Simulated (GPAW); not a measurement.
Crystal: RbBr.

```xyz
2
Lattice="0.0000 3.4270 3.4270 3.4270 0.0000 3.4270 3.4270 3.4270 0.0000" Properties=species:S:1:pos:R:3 pbc="T T T"
Rb    0.0000    0.0000    0.0000
Br    3.4270    3.4270    3.4270
```

Base run:

| Property | Result |
| --- | --- |
| Program | GPAW 26.7.0 |
| Functional | HSE06 |
| Potentials or basis | GPAW PAW data sets (gpaw-data 1.2.1) |
| Cutoff | 450 eV |
| Basis | pw |
| k mesh | 6 × 6 × 6 |
| Occupations | fermi-dirac, width 0.05 eV |
| Spin | no spin polarisation |

Its results: band gap on the k mesh 5.47 eV, direct.

**Question.** The run is repeated on the same cell with these changes: functional from HSE06 to r2SCAN; cutoff from 450 eV to 600 eV; k mesh from 6 × 6 × 6 to 7 × 7 × 7. What comes out?

**Answer.** Band gap on the k mesh 4.97 eV, direct.

Several settings changed at once, so the effect can't be laid on one alone.

Timing: of two timed runs behind this (inputs of 2 atoms), the shorter took 4.3 min of wall time and the longer 62 min, on 1 to 4 threads or MPI ranks of Arm Neoverse V2 or Intel Xeon Platinum 8488C (Sapphire Rapids). The hosts were shared with other jobs, which can slow a run.
